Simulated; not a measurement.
# La3GdBr4O4 (P4mm): melt, quench and glass

What does a liquid and a glass of the formula of La3GdBr4O4 (P4mm) look like? Random packing, a short run at 3794 K, a quench and a relaxation.

Method: DFT PBE, scalar-relativistic, plane waves, PAW.

2 further runs of the same task are left out: 2 set aside as unsound or not needed.

**1. The starting structure**

The cell holds 12 atoms (Br4GdLa3O4): a = 7.106 Å, b = 7.106 Å, c = 7.106 Å, α = 90.00°, β = 90.00°, γ = 90.00°.

As a file:

```cif
data_structure
_symmetry_space_group_name_H-M 'P 1'
_symmetry_Int_Tables_number 1
_cell_length_a 7.1059
_cell_length_b 7.1059
_cell_length_c 7.1059
_cell_angle_alpha 90.000
_cell_angle_beta 90.000
_cell_angle_gamma 90.000
_cell_volume 358.81
loop_
_atom_site_label
_atom_site_type_symbol
_atom_site_fract_x
_atom_site_fract_y
_atom_site_fract_z
_atom_site_occupancy
Br1 Br 0.20160 0.02302 0.90706 1
Br2 Br 0.30666 0.16064 0.33868 1
Br3 Br 0.73274 0.42395 0.87106 1
Br4 Br 0.49461 0.70740 0.35812 1
Gd1 Gd 0.24900 0.49602 0.08830 1
La1 La 0.84195 0.01696 0.71532 1
La2 La 0.29548 0.49829 0.64825 1
La3 La 0.87467 0.34264 0.34471 1
O1 O 0.93334 0.77897 0.20673 1
O2 O 0.55799 0.79698 0.93421 1
O3 O 0.74800 0.07632 0.10913 1
O4 O 0.93386 0.73931 0.57927 1
```

The host was relaxed before at PBE: a = 4.039 Å, b = 4.039 Å, c = 18.027 Å, α = 90.00°, β = 90.00°, γ = 90.00° (conventional cell), 24.509 Å³/atom.

**2. Relaxing the overlaps of the random packing**

input.yaml

```yaml
crystal:
  lattice:
    - [7.1059092806, 0.0, 0.0]
    - [0.0, 7.1059092806, 0.0]
    - [0.0, 0.0, 7.1059092806]
  atoms:
    - { symbol: Br, position: [0.2015980616, 0.0230229037, 0.9070555873] }
    - { symbol: Br, position: [0.3066616392, 0.1606406009, 0.3386832775] }
    - { symbol: Br, position: [0.7327431029, 0.4239468333, 0.8710603378] }
    - { symbol: Br, position: [0.4946058235, 0.7074046582, 0.3581226036] }
    - { symbol: Gd, position: [0.2490049328, 0.4960190652, 0.0882986643], spin: 7.48 }
    - { symbol: La, position: [0.8419534877, 0.0169560488, 0.7153195517] }
    - { symbol: La, position: [0.2954782677, 0.4982855377, 0.6482508273] }
    - { symbol: La, position: [0.8746687219, 0.3426402659, 0.3447136302] }
    - { symbol: O, position: [0.933343885, 0.7789721682, 0.2067260339] }
    - { symbol: O, position: [0.5579949555, 0.7969783402, 0.9342127355] }
    - { symbol: O, position: [0.7480024534, 0.0763162659, 0.1091262468] }
    - { symbol: O, position: [0.9338555222, 0.7393055144, 0.5792709237] }
basis:
  ecutwfc: 420
kpoints:
  mp_grid: { grid: [1, 1, 1] }
hamiltonian:
  xc: pbe
scf:
  occupations: { method: gaussian, width: 0.1 }
  lower_state_search: "off"
  convergence: { dr2_threshold: 0.0001 }
output:
  forces: true
  stress: false
  eigenvalues: true
  populations: true
  hubbard: { sites: [{ species: Gd, l: f }] }
magnetization:
  spin_polarized: true
relax:
  adjacent_minimum: "off"
  f_tol: 0.3
  max_steps: 10
```

Started as:

```
$ dft run input.yaml --threads 8 --pin off --max-ram 14336MiB --backend cpu --events-out ev --progress --plain --runs-dir out
```

Standard output:

```text
Warning: scf.convergence.dr2_threshold = 1e-4 eV is looser than this run's default, which is 1e-7 eV or tighter. The error in the forces grows as the threshold's square root, so leave the key out unless less accurate forces are enough
Warning: RAYON_NUM_THREADS=8 ignored (pool sized by the plan → 8); use --threads N
Gd: projections on atomic orbitals take those of the free atom [Kr 4d10] 4f7 5s2 5p6 5d1 6s2, of charge +0.00 (hamiltonian.pseudopotentials.projection_atoms); the dataset's partial waves leave at most 2.5e-4 of an orbital's norm unspanned inside its sphere
La: projections on atomic orbitals take those of the free atom [Kr 4d10] 4f0 5s2 5p6 5d1 6s2, of charge +0.00 (hamiltonian.pseudopotentials.projection_atoms); the dataset's partial waves leave at most 1.9e-5 of an orbital's norm unspanned inside its sphere
Engine: dft, aarch64-unknown-linux-gnu
Pseudopotentials: kind: paw
Pseudopotential: Br, paw, valence charge 7, recommended cutoff 420 eV (normal), Br.paw
Pseudopotential: Gd, paw, valence charge 18, recommended cutoff 420 eV (normal), Gd.paw
Pseudopotential: La, paw, valence charge 11, recommended cutoff 420 eV (normal), La.paw
Pseudopotential: O, paw, valence charge 6, recommended cutoff 420 eV (normal), O.paw
Functional definition: PBE
  parameter kappa = 0.804
  parameter beta = 0.06672455060314922
  exchange = pbe_x(kappa = kappa, mu = beta*pi^2/3)
  correlation = pbe_c(beta = beta)
Crystal: 12 atoms, lattice volume = 358.805 Å³
Basis set: ecut = 420 eV, 6979 PW (Γ), exchange–correlation on 96×96×96 points (8 copies of the dense FFT grid, shifted against one another)
Bands: 68, of which v1, the nominal top of the filled ones, is band 52 counted from 1 (51 counted from 0)
Symmetry: 1 space group operations
Space group: P1 (ITA 1), of the structure as read, at distance tolerance 7.1e-5 Å
Magnetic group: BNS 1.1 (UNI 1), of the structure as read, at distance tolerance 7.1e-5 Å
k-points: 1
Non-local potential: Br, projectors of the file, l = 0: 2, l = 1: 2, l = 2: 2
Non-local potential: Gd, projectors of the file, l = 0: 3, l = 1: 2, l = 2: 2, l = 3: 3
Non-local potential: La, projectors of the file, l = 0: 3, l = 1: 2, l = 2: 2, l = 3: 3
Non-local potential: O, projectors of the file, l = 0: 2, l = 1: 2, l = 2: 1
PAW form: soft (Blöchl's): semilocal exchange-correlation on the pseudo side does not see the compensation charge
PAW one-centre angular grid: Br, 110 points (default); XC on 64 Gauss nodes
PAW one-centre angular grid: Gd, 590 points (default); XC on 64 Gauss nodes
PAW one-centre angular grid: La, 590 points (default); XC on 64 Gauss nodes
PAW one-centre angular grid: O, 110 points (default); XC on 64 Gauss nodes
Initial density: superposition of atomic densities (chi_scale 0.1, normalization cell, long waves kept (reshape's long-wave potential 0.17 eV rms))
Starting moments: Σ|m| = 7.48 μB on 1 of 12 sites
Initial wavefunctions: pseudopotential atomic-orbital guess
Functional: x = pbe(κ = 0.804, μ = 0.2195149727645171), c = pbe(β = 0.06672455060314922)
SCF iter   1: F=—  HF=-41600.206508 eV  |F-HF|=—  |Δ(HF+E_count)|=         —  Δρ=4.00e-1 (↑3.11e-1 ↓4.00e-1)  dr2=3.46e3  dr2_m=2.98e1  M=1.221 μB ∫|m|=2.187 μB  β_m=0.02  ethr=3.10e-3  ⟨swp⟩=7.5  Hψ=636  notcnv=0
Mixer restart at iter 1: flushing history
preconditioner: auto → Kerker (q_TF=auto, 2.216 Å⁻¹)  [metal: Δε(μ)=0.028 eV  Ē_g=6.386 eV  σ=0.100 eV  W_gap=0.16  n_scr=80 (ndim 8)  ℏωp=17.4 eV  f_vac=0.001  D(μ)=46.45/eV (n_scr^D=690)]
spin=Collinear: Kerker preconditioning applied to the charge; magnetization (m = ρ↑ − ρ↓) channel mixes plain (no charge-response kernel on spin).
SCF iter   2: F=—  HF=-41552.073850 eV  |F-HF|=—  |Δ(HF+E_count)|=    4.81e1  Δρ=3.00e-1 (↑1.84e-1 ↓3.00e-1)  dr2=1.58e3  dr2_m=2.75e1  M=1.681 μB ∫|m|=2.458 μB  β_m=0.02  ethr=3.10e-3  ⟨swp⟩=5.0  Hψ=331  notcnv=0  defer=6
Mixer restart at iter 2: flushing history
[... 52 lines left out ...]
SCF iter  47: F=—  HF=-41483.795198 eV  |F-HF|=—  |Δ(HF+E_count)|=   9.71e-5  Δρ=1.86e-4 (↑1.72e-4 ↓1.86e-4)  dr2=3.90e-4  dr2_m=4.07e-5  M=8.888 μB ∫|m|=11.805 μB  β_m=0.48  ethr=1.02e-6  ⟨swp⟩=2.0  Hψ=189  notcnv=0  defer=13
SCF iter  48: F=—  HF=-41483.795234 eV  |F-HF|=—  |Δ(HF+E_count)|=   3.61e-5  Δρ=2.53e-4 (↑7.60e-5 ↓2.53e-4)  dr2=3.76e-4  dr2_m=5.26e-5  M=8.879 μB ∫|m|=11.800 μB  β_m=0.60  ethr=3.78e-7  ⟨swp⟩=2.0  Hψ=145  notcnv=0  defer=13
SCF iter  49: F=—  HF=-41483.795257 eV  |F-HF|=—  |Δ(HF+E_count)|=   2.33e-5  Δρ=1.38e-4 (↑9.41e-5 ↓1.38e-4)  dr2=2.15e-4  dr2_m=1.00e-5  M=8.887 μB ∫|m|=11.810 μB  β_m=0.47  ethr=3.65e-7  ⟨swp⟩=2.0  Hψ=171  notcnv=0  defer=13
SCF iter  50: F=-41483.795210 eV  HF=-41483.795252 eV  |F-HF|=4.12e-5  |Δ(HF+E_count)|=   5.34e-6  Δρ=6.94e-5 (↑5.25e-5 ↓6.94e-5)  dr2=5.43e-5  dr2_m=4.56e-6  M=8.884 μB ∫|m|=11.810 μB  ethr=9.71e-8  ⟨swp⟩=17.0  Hψ=1042  notcnv=0
SCF 1 converged in 50 iterations: F = -41483.795210 eV  dr2 = 5.43e-5
relax step   1: F+E_penalty+E_count = -41483.79521050 eV  Δ(F+E_penalty+E_count) = +0.000e0 eV  max|allowed force component| = 3.820e0 eV/Å  Δτ_max = 0.0000 Å  (50 SCF iters, accepted)
[... 28 lines left out ...]
relax step   2: F+E_penalty+E_count = -41486.09305936 eV  Δ(F+E_penalty+E_count) = -2.298e0 eV  max|allowed force component| = 2.878e0 eV/Å  Δτ_max = 0.1949 Å  (20 SCF iters, accepted)
[... 63 lines left out ...]
relax step   5: F+E_penalty+E_count = -41493.81194016 eV  Δ(F+E_penalty+E_count) = -1.923e0 eV  max|allowed force component| = 3.740e0 eV/Å  Δτ_max = 0.1962 Å  (10 SCF iters, accepted)
[... 63 lines left out ...]
relax step  10: F+E_penalty+E_count = -41501.32330624 eV  Δ(F+E_penalty+E_count) = -1.037e0 eV  max|allowed force component| = 1.493e0 eV/Å  Δτ_max = 0.1967 Å  (7 SCF iters, accepted)
Step failed. What follows is not a result of the run: it is the report of the last solve that finished, which converged after 7 SCF iterations.
Magnetization: 7.0000 μB (55.0000 up, 48.0000 down)
Absolute magnetization: 7.0779 μB (∫|ρ↑−ρ↓|, with the PAW one-centre terms)
Spin contamination: 0.0121 ħ² per cell (⟨S²⟩ above its minimum at these occupations)
Per-site moments (μB) at R_I (Å): [(-0.004624150848494744, 1.3290113349529062), (-0.004208398923434382, 1.2479095248389775), (0.0015044912624855584, 1.2193775967065263), (-0.009070067478545659, 1.1295981077088222), (6.581733233137319, 0.8207578830950755), (-8.968413093089517e-5, 0.8561587456279798), (0.0008945897468000017, 0.8126122864332703), (0.0009818220709508435, 0.8088377639102529), (0.009067508238576246, 0.8207578830950755), (-0.0009315348783115194, 0.8561587456279798), (0.0006473577652948078, 0.8088377639102529), (0.0002799195647754787, 0.8126122864332703)]
Free energy (F): -41501.323306 eV
Harris-Foulkes:  -41501.323326 eV  (|F-HF|=1.94e-5)
Internal energy: -41501.323306 eV  (E = F + TS)
E sigma→0 (E₀):  -41501.323306 eV
Fermi energy:    5.105099 eV
--- Per-component energies (eV) ---
  E_band       = -551.845836
  E_kinetic    = 2209.074473
  E_local      = -8087.775408  (includes V_loc(G=0)·N_el)
  E_nonlocal   = 1056.916540
  E_hartree    = 3120.842004
  E_xc         = -2002.736319
  E_vxc        = -1483.591341  (∫ρ·V_xc dr)
  E_paw        = -32321.930062  (= ΣΔE_a)
  E_vpaw       = -488.285246  (= ΣTr[D̂ρ^β])
  E_aug_tail   = 0.009619  (compensation charges beyond the density's cutoff)
  E_ewald      = -5475.724153
  E_smearing   = -0.000000  (= −TS)
  E_closure    = -0.000000  (closes the sum)
  Σ components = -41501.323306   (vs F -41501.323306, Δ=0.00e0)
--- Forces (eV/Å), atoms counted from 1 ---
  atom   1  Br    -0.17482754     0.63713259    -0.15142187
  atom   2  Br    -0.06616056     0.59350326    -0.03392277
  atom   3  Br    -0.49403584    -0.67723417    -0.32800373
  atom   4  Br     0.42219958     0.17963120     0.02236420
  atom   5  Gd     0.56711877     0.30032989    -0.13764447
  atom   6  La     0.22260991     0.42114484     0.96542507
  atom   7  La     0.18907297     0.48669443     0.10644816
  atom   8  La     0.46752127     0.26721417    -0.38818587
  atom   9  O      0.39195752    -0.64515078    -0.45318315
  atom  10  O     -1.49229731    -0.88341582     0.19682382
  atom  11  O     -0.04978740    -0.63221549    -0.25173091
  atom  12  O      0.02515467    -0.04996370     0.45222964
  max |Σ_I F_I| component: 8.53e-3 eV/Å
--- Band table (eV) ---
[... 2 lines left out ...]
End of that report.
Error: geometry relaxation did not converge after 10 steps: max|allowed force component| = 1.49e0 eV/Å (threshold 3.0e-1). Raise `relax.max_steps` over both its present limit and 10, loosen `relax.f_tol`, or start from a geometry closer to equilibrium. Where this run's directory can be resumed (`checkpoint.write`), a resume goes on for up to `relax.max_steps` more
```

Run time: 17 s. Hardware: 8 threads of Arm Neoverse V2, shared host; peak memory 0.58 GiB.

The steps of the relaxation:

| step | energy from step 1 (eV/cell) | largest force component (eV/Å) |
| --- | --- | --- |
| 1 | 0.0000 | 3.8204 |
| 2 | -2.2978 | 2.8782 |
| 3 | -5.3501 | 3.0228 |
| 4 | -8.0934 | 3.4765 |
| 5 | -10.0167 | 3.7402 |
| 6 | -11.8322 | 2.9859 |
| 7 | -13.5397 | 2.5942 |
| 8 | -15.3487 | 2.4316 |
| 9 | -16.4913 | 1.3925 |
| 10 | -17.5281 | 1.4930 |

Step 1 is the start. After 10 steps the program gave up without meeting its thresholds.

The atom that moved most is O9, by 1.33 Å.

**3. The hot run at 3794 K**

input.yaml

```yaml
crystal:
  lattice:
    - [7.1059092806, 0.0, 0.0]
    - [0.0, 7.1059092806, 0.0]
    - [0.0, 0.0, 7.1059092806]
  atoms:
    - { symbol: Br, position: [0.191881003, 0.0818092347, 0.8843667646] }
    - { symbol: Br, position: [0.2784457164, 0.2506681312, 0.3627297927] }
    - { symbol: Br, position: [0.6884965466, 0.3894247577, 0.8246145241] }
    - { symbol: Br, position: [0.5370012266, 0.7113283889, 0.3652216624] }
    - { symbol: Gd, position: [0.2909538974, 0.5835132192, 0.0975731567], spin: 7.48 }
    - { symbol: La, position: [0.7744982074, -0.0905639201, 0.843697374] }
    - { symbol: La, position: [0.2505029166, 0.5905528532, 0.6358392461] }
    - { symbol: La, position: [0.8260973745, 0.3471458616, 0.2536770354] }
    - { symbol: O, position: [1.0228823241, 0.6179359779, 0.1707682933] }
    - { symbol: O, position: [0.5222603967, 0.7667169372, 0.8800510608] }
    - { symbol: O, position: [0.7849766694, 0.0988249318, 0.1405851047] }
    - { symbol: O, position: [1.0019147049, 0.7131319582, 0.6417164672] }
basis:
  ecutwfc: 420
kpoints:
  mp_grid: { grid: [1, 1, 1] }
hamiltonian:
  xc: pbe
scf:
  occupations: { method: gaussian, width: 0.1 }
  lower_state_search: "off"
  convergence: { dr2_threshold: 1.0e-06 }
output:
  forces: true
  stress: true
  eigenvalues: true
  populations: true
magnetization:
  spin_polarized: true
md:
  timestep: 2.0
  n_steps: 240
  ensemble: nvt_langevin
  friction: 0.04
  temperature: 3794
  initial_velocities: maxwell_boltzmann
  seed: 706050
```

Started as:

```
$ dft run input.yaml --threads 8 --pin off --max-ram 14336MiB --backend cpu --events-out ev --progress --plain --runs-dir out
```

Standard output, cut to the lines that bear on the results:

```text
Warning: md: disabling space-group detection — thermal motion breaks the input geometry's symmetry, so no spatial operation reduces the k-mesh or symmetrises the density; time reversal is kept, so that k and −k are solved as one point where they differ and the mesh holds both, and exact [...]
Warning: scf.convergence.dr2_threshold = 1e-6 eV is looser than this run's default, which is 1e-7 eV or tighter. The error in the forces grows as the threshold's square root, so leave the key out unless less accurate forces are enough
Warning: output.stress: scf.convergence.dr2_threshold = 1e-6 eV is looser than the 1.2e-9 eV advised for a printed stress (1e-10 eV for each atom of the cell: 12). What an SCF threshold leaves in a stress goes as its square root, and in the free energy as the threshold itself, and one [...]
Warning: RAYON_NUM_THREADS=8 ignored (pool sized by the plan → 8); use --threads N
[...]
md step     0: t =     0.00 fs  T =  3477.8 K  F+E_penalty+E_count = -41501.32334427 eV  E_kin = 5.394537 eV  P_inst = 0.0952 GPa  (26 SCF iters)
[...]
md step     3: t =     6.00 fs  T =  4127.4 K  F+E_penalty+E_count = -41500.93486765 eV  E_kin = 6.402089 eV  P_inst = 0.8690 GPa  (9 SCF iters)
[...]
md step     6: t =    12.00 fs  T =  4113.1 K  F+E_penalty+E_count = -41500.19714284 eV  E_kin = 6.379949 eV  P_inst = 1.6155 GPa  (8 SCF iters)
[...]
md step     9: t =    18.00 fs  T =  3051.5 K  F+E_penalty+E_count = -41499.79706687 eV  E_kin = 4.733174 eV  P_inst = 1.7331 GPa  (9 SCF iters)
[...]
md step    12: t =    24.00 fs  T =  3108.4 K  F+E_penalty+E_count = -41499.95666330 eV  E_kin = 4.821451 eV  P_inst = 1.8046 GPa  (9 SCF iters)
md step    13: t =    26.00 fs  T =  3234.7 K  F+E_penalty+E_count = -41499.97691715 eV  E_kin = 5.017479 eV  P_inst = 2.0312 GPa  (11 SCF iters)
md step    14: t =    28.00 fs  T =  2888.6 K  F+E_penalty+E_count = -41499.95232570 eV  E_kin = 4.480615 eV  P_inst = 2.0632 GPa  (9 SCF iters)
```

**4. More of the same log: melt, thermostat set to 3794 K**

The log, continued, cut to the lines that bear on the results:

```text
md step    15: t =    30.00 fs  T =  3331.2 K  F+E_penalty+E_count = -41499.92993585 eV  E_kin = 5.167017 eV  P_inst = 2.4383 GPa  (8 SCF iters)
[...]
md step    46: t =    92.00 fs  T =  2792.0 K  F+E_penalty+E_count = -41499.56858323 eV  E_kin = 4.330788 eV  P_inst = 1.8062 GPa  (9 SCF iters)
[...]
md step    77: t =   154.00 fs  T =  3920.4 K  F+E_penalty+E_count = -41500.13632747 eV  E_kin = 6.080940 eV  P_inst = 3.4568 GPa  (10 SCF iters)
[...]
md step   108: t =   216.00 fs  T =  2909.0 K  F+E_penalty+E_count = -41500.38367989 eV  E_kin = 4.512254 eV  P_inst = 0.3401 GPa  (9 SCF iters)
[...]
md step   138: t =   276.00 fs  T =  3797.1 K  F+E_penalty+E_count = -41500.71649171 eV  E_kin = 5.889729 eV  P_inst = 3.6119 GPa  (7 SCF iters)
md step   139: t =   278.00 fs  T =  3217.1 K  F+E_penalty+E_count = -41500.84210401 eV  E_kin = 4.990099 eV  P_inst = 3.4978 GPa  (8 SCF iters)
```

**5. The log goes on: melt, thermostat set to 3794 K**

The log, continued, cut to the lines that bear on the results:

```text
md step   140: t =   280.00 fs  T =  2776.4 K  F+E_penalty+E_count = -41500.98931466 eV  E_kin = 4.306485 eV  P_inst = 3.2660 GPa  (8 SCF iters)
[...]
md step   165: t =   330.00 fs  T =  3450.3 K  F+E_penalty+E_count = -41499.08949803 eV  E_kin = 5.351865 eV  P_inst = 7.5798 GPa  (9 SCF iters)
[...]
md step   190: t =   380.00 fs  T =  2462.8 K  F+E_penalty+E_count = -41499.26577032 eV  E_kin = 3.820159 eV  P_inst = 3.3113 GPa  (8 SCF iters)
[...]
  site symbol       q [e]    m [muB]
     0     Br      7.4554     0.0022
     1     Br      7.1327     0.0024
     2     Br      7.2163     0.0022
     3     Br      7.0963    -0.0098
     4     Gd     17.3374     6.9694
     5     La     10.0241     0.0128
     6     La     10.3010     0.0090
     7     La     10.1341     0.0031
     8      O      6.5300    -0.0062
     9      O      6.5217     0.0105
    10      O      6.3469     0.0008
    11      O      6.5705     0.0001
  spilling = 0.003239 (of n_electrons = 103.000000)
```

Run time: 4.6 min. Hardware: 8 threads of Arm Neoverse V2, shared host; peak memory 0.6 GiB.

**6. What the atoms did**

One step in 13; energies are changes from step 0; msd is the mean square displacement from the start, the centre of mass held:

| time (fs) | T (K) | potential energy change (meV/atom) | pressure (GPa) | msd O (Å²) | msd Br (Å²) | msd La (Å²) | msd Gd (Å²) |
| --- | --- | --- | --- | --- | --- | --- | --- |
| 0.0 | 3478 | 0.0 | 0.1 | 0.000 | 0.000 | 0.000 | 0.000 |
| 26.0 | 3235 | 112.2 | 2.0 | 0.130 | 0.090 | 0.028 | 0.011 |
| 52.0 | 3446 | 77.4 | 1.3 | 0.200 | 0.139 | 0.054 | 0.024 |
| 78.0 | 3111 | 96.1 | -2.5 | 0.346 | 0.119 | 0.091 | 0.022 |
| 104.0 | 4250 | 14.0 | 1.5 | 0.389 | 0.193 | 0.126 | 0.032 |
| 130.0 | 4968 | 83.2 | 0.5 | 0.443 | 0.462 | 0.236 | 0.094 |
| 156.0 | 4418 | 100.3 | 3.7 | 0.520 | 0.589 | 0.352 | 0.158 |
| 182.0 | 3102 | 248.0 | -0.4 | 0.816 | 0.725 | 0.500 | 0.303 |
| 208.0 | 4434 | 90.8 | 0.9 | 0.853 | 0.702 | 0.598 | 0.367 |
| 234.0 | 3940 | 60.2 | 0.8 | 1.220 | 0.517 | 0.626 | 0.284 |
| 260.0 | 2388 | 77.9 | 1.0 | 1.424 | 0.445 | 0.603 | 0.271 |
| 286.0 | 2345 | -0.5 | 2.7 | 1.306 | 0.608 | 0.779 | 0.230 |
| 312.0 | 4442 | -24.6 | 3.8 | 1.398 | 0.696 | 0.809 | 0.203 |
| 338.0 | 4186 | 141.6 | 7.8 | 1.265 | 0.982 | 0.761 | 0.279 |
| 364.0 | 3107 | 153.8 | 5.4 | 1.058 | 0.969 | 0.730 | 0.395 |
| 390.0 | 1982 | 171.3 | 5.5 | 0.904 | 0.859 | 0.682 | 0.485 |
| 416.0 | 4521 | 151.6 | 0.0 | 0.709 | 0.746 | 0.546 | 0.577 |
| 442.0 | 2038 | 30.8 | 0.0 | 0.428 | 0.643 | 0.583 | 0.427 |
| 468.0 | 2028 | 124.7 | 1.2 | 0.624 | 0.622 | 0.692 | 0.338 |
| 480.0 | 2204 | 60.6 | 2.2 | 0.651 | 0.632 | 0.782 | 0.317 |

time (fs), T (K) and a bar:
```
      0.0       3478 ##########
     20.0       4026 ##############
     42.0       2086 
     62.0       2684 ####
     84.0       3127 ########
    104.0       4250 ################
    126.0       6166 ##############################
    146.0       2291 ##
    166.0       5618 ##########################
    188.0       2478 ###
    208.0       4434 #################
    230.0       4627 ###################
    250.0       2158 #
    272.0       3845 #############
    292.0       3235 ########
    314.0       4973 #####################
    334.0       3644 ###########
    354.0       3544 ###########
    376.0       3195 ########
    396.0       2992 #######
    418.0       3234 ########
    438.0       2256 #
    460.0       3453 ##########
    480.0       2204 #
```

Pair distribution over the second half of the run:

| r (Å) | g Br–Br | g Br–O | g O–O |
| --- | --- | --- | --- |
| 0.68 | 0.00 | 0.00 | 0.00 |
| 0.84 | 0.00 | 0.00 | 0.00 |
| 1.00 | 0.00 | 0.00 | 0.00 |
| 1.16 | 0.00 | 0.00 | 0.00 |
| 1.32 | 0.00 | 0.00 | 0.00 |
| 1.48 | 0.00 | 0.00 | 0.00 |
| 1.64 | 0.00 | 0.00 | 0.00 |
| 1.80 | 0.00 | 0.00 | 0.00 |
| 1.96 | 0.00 | 0.00 | 0.00 |
| 2.12 | 0.00 | 0.00 | 0.00 |
| 2.28 | 0.00 | 0.07 | 0.00 |
| 2.44 | 0.00 | 0.25 | 0.00 |
| 2.60 | 0.00 | 0.33 | 0.21 |
| 2.76 | 0.00 | 0.60 | 0.28 |
| 2.92 | 0.00 | 0.96 | 1.04 |
| 3.08 | 0.00 | 0.69 | 1.74 |
| 3.24 | 0.12 | 2.01 | 1.93 |
| 3.40 | 0.64 | 1.73 | 1.59 |

[end of part 1 of 3]
